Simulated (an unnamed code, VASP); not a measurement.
## MgSe in VASP and in the unnamed code

```xyz
4
Lattice="4.2559 0.0422 -0.0004 -2.0914 3.7068 -0.0004 -0.0007 -0.0012 6.9511" Properties=species:S:1:pos:R:3 pbc="T T T"
Mg    2.2088    1.4767    3.5907
Mg    0.1741    2.6507    7.0663
Se    2.0282    1.0737    5.9661
Se   -0.0839    2.2939    2.4906
```

Alike in both runs: task single point; functional PBE; k mesh 9 × 9 × 4; occupations gaussian, width 0.02 eV; no spin polarisation.

```csv
,VASP,unnamed code
version,VASP 6.6.1,unnamed code
potentials or method,"VASP PAW PBE potentials, release 64 (Mg, Se)","scalar-relativistic, plane waves, PAW"
plane-wave cutoff (eV),520,420
valence electrons in the cell,16,52
```

VASP gave:

* gap on the k mesh at the Fermi level (eV): 2.01
* least direct gap on the mesh (eV): 2.01
* pressure (GPa): 1.7
* largest component of the traceless stress (GPa): 3.32
* rms of the force components (eV/Å): 0.791

Q: Estimate the unnamed code's values.

A: gap on the k mesh at the Fermi level (eV): 2.02; least direct gap on the mesh (eV): 2.02; pressure (GPa): 1.7; largest component of the traceless stress (GPa): 3.31; rms of the force components (eV/Å): 0.788.

Atom by atom the forces differ by 0.003 eV/Å (rms over components). The two sets of potentials don't hold the same shells in valence. The unnamed code warned: «structure_snapped_to_symmetry».

Caveats: forces of over 1 eV/Å show positions far from the minimum, so gaps and moduli don't describe the material at rest.

Time and hardware:

|  | VASP | unnamed code |
| --- | --- | --- |
| wall time | not given | 11 s |
| run on | 1 core | 1 thread |
| processor | Intel Xeon Platinum 8375C (Ice Lake) | not recorded |
| launch command | `mpirun -np 1 vasp_std > vasp.out` | `dft run input.yaml --threads 1 --pin off --max-ram 1331MiB --backend cpu --events-out ev --progress --plain --runs-dir out` |

Each run was timed once on a shared host, so it is rough. A time includes anything else that the run computed. The unnamed code was a development build.
